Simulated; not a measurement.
Wanted: the native input for a run.

| Quantity | Value |
| --- | --- |
| Task | relaxation of cell and atoms |
| Functional | PBEsol |
| Dispersion | D3(BJ) |
| Potentials or basis | built-in PAW |
| Cutoff | 420 eV (not typed: the program's choice for these potentials) |
| k mesh | 7 × 7 × 5 |
| Occupations | fermi-dirac, width 0.05 eV |
| Spin | no spin polarisation |

Crystal: Zn2SeS.

```xyz
4
Lattice="3.9093 0.0000 0.0000 0.0000 3.9093 0.0000 0.0000 0.0000 5.5221" Properties=species:S:1:pos:R:3 pbc="T T T"
Se    0.0000    0.0000    2.7611
Zn    0.0000    1.9546    1.3084
Zn    1.9546    0.0000    4.2137
S     1.9546    1.9546    0.0000
```

The cell comes from a database or a generator and needn't be the stable form of this composition.

These files were run (other wordings do the same):

input.yaml

```yaml
crystal:
  lattice:
    - [3.90928706, 0.0, 0.0]
    - [0.0, 3.90928706, 0.0]
    - [0.0, 0.0, 5.52211514]
  atoms:
    - { symbol: Se, position: [0.0, 0.0, 0.5] }
    - { symbol: Zn, position: [0.0, 0.5, 0.23693637] }
    - { symbol: Zn, position: [0.5, 0.0, 0.76306363] }
    - { symbol: S, position: [0.5, 0.5, 0.0] }
hamiltonian:
  xc: pbesol
  pseudopotentials: { kind: paw }
  dispersion: d3bj
kpoints:
  mp_grid: { grid: [7, 7, 5] }
scf:
  occupations: { method: fermi_dirac, width: 0.05 }
output:
  forces: true
  stress: true
  eigenvalues: true
relax:
  f_tol: 0.01
  max_steps: 40
  cell: { stress_tol: 0.05 }
```

Potentials or basis: built-in PAW.

The run is started by

```sh
$ dft run input.yaml --threads 2 --pin off --max-ram 5632MiB --backend cpu --events-out ev --progress --plain --runs-dir out
```

Results of the run:

The relaxed volume is 20.13 Å³/atom. The relaxed cell is a = 3.848 Å, b = 3.848 Å, c = 5.439 Å, α = 90.00°, β = 90.00°, γ = 90.00°. The space group after relaxing (to 0.05 Å) is P-4m2 (No. 115). The energy gained by relaxing is 10.2 meV/atom, the ionic steps are 5 and the pressure after relaxing is 0.0 GPa. The band gap on the k mesh is 1.67 eV, direct.

Caveat: odd divisions of the mesh miss points on the zone boundary, where band edges often lie, so the gap on the mesh can be too wide; the plane-wave basis is chosen anew once the cell has moved, so the energies of steps on either side of that aren't comparable; the PAW data sets come from PBE, with cores solved anew for the run's functional, which leaves a small shift of forces and pressure.

Run time: 6.3 s on 2 threads of AMD EPYC 9R45 96-Core Processor (Zen 5), on a shared host, peak memory 0.45 GiB.
